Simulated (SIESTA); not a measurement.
The system is CuCl2.

```
CELL_PARAMETERS angstrom
-2.25486 2.25486 6.85990
2.25486 -2.25486 6.85990
2.25486 2.25486 -6.85990
ATOMIC_POSITIONS crystal
Cu 0.00000 0.00000 0.00000
Cl 0.00000 0.50000 0.50000
Cl 0.50000 0.00000 0.50000
```

Measurements of this composition are mostly on another form, of space group No. 12.

| Item | Value |
| --- | --- |
| Program | SIESTA 5.4.2 |
| Task | single point |
| Functional | PBE |
| Potentials or basis | PseudoDojo 0.4 standard (PBE files) |
| Basis | DZP (energy shift 0.002 Ry) |
| Grid cutoff | 800 Ry |
| Energy shift | 0.002 Ry |
| k mesh | 8 × 8 × 8 |
| Occupations | fermi-dirac, width 0.05 eV |
| Spin | no spin polarisation |

On this cell: pressure 1.4 GPa; largest force under 0.003 eV/Å; band gap on the k mesh none (metal or under the smearing width).

The same run follows on a disturbed copy (atoms moved at random, drawn with an rms of 0.05 Å):

```xyz
3
Lattice="-2.2549 2.2549 6.8599 2.2549 -2.2549 6.8599 2.2549 2.2549 -6.8599" Properties=species:S:1:pos:R:3 pbc="T T T"
Cu   -0.0136   -0.0236    0.0542
Cl    2.3020   -0.0012   -0.0169
Cl    0.0237    2.2391   -0.0210
```

Question: What does the disturbed cell give?

Answer: The energy (extrapolated to zero smearing) moves by +5.4 meV/atom; pressure 1.4 GPa; largest force 0.678 eV/Å; band gap on the k mesh none (metal or under the smearing width).

Forces on the atoms (eV/Å):
```
Cu   0.591  0.054  0.084
Cl  -0.677 -0.001 -0.043
Cl   0.087 -0.053 -0.041
```

Stress tensor (GPa, compression positive):
```
 2.25 -0.01  0.05
-0.01  2.02  0.00
 0.05  0.00  0.01
```

Caveats: semicore shells carry a single zeta, which can move pressures by several GPa and volumes by a few percent; the basis of atomic orbitals isn't converged, which shifts pressures, moduli and gaps; an odd number of electrons without spin polarisation forces a metal; a magnetic or distorted state may lie lower; the run has no spin polarisation; semilocal functionals often make such compounds metallic where correlation or magnetic order opens a gap, which also shifts bond lengths.

Cost: of two timed runs behind this (PBE single point; inputs of 3 atoms), the shorter needed 54 s of wall time and the longer 57 s, on one thread of Arm Neoverse V1. Launch command of the longer: `siesta < CuCl2.fdf > CuCl2.out 2>&1`. The hosts were shared, so the times are rough.
